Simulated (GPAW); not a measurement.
Crystal: LiO.

```
O Li
1.0
     2.67161    0.00000    0.00000
     0.00000    2.67161    0.00000
     0.00000    0.00000    2.13188
O Li
1 1
Direct
  0.50000 0.50000 0.50000
  0.00000 0.00000 0.00000
```

The cell comes from a database or a generator and needn't be the stable form of this composition.

Base run:

* Program: GPAW 26.7.0
* Functional: BLYP
* Potentials or basis: PAW data sets generated in the run's folder for this functional
* Cutoff: 800 eV
* Basis: pw
* k mesh: 10 × 10 × 12
* Occupations: fermi-dirac, width 0.05 eV
* Spin: no spin polarisation

Its results: pressure 0.7 GPa.

Q: The run is repeated on the same cell with these changes: functional from BLYP to PBEsol. What comes out?

A: Pressure -5.4 GPa.

PBEsol binds more tightly than BLYP, so the same cell stands under less pressure.

Caveats: an odd number of electrons without spin polarisation forces a metal; a magnetic or distorted state may lie lower.

Not every run made on this cell is shown here.

Wall-clock times with 2 atoms in the input: BLYP band structure, 14 s; PBEsol band structure, 16 s. They ran on one thread of Intel Xeon 6975P-C (Granite Rapids). The times give a sense of scale, and aren't a controlled comparison. The hosts were shared with other jobs.
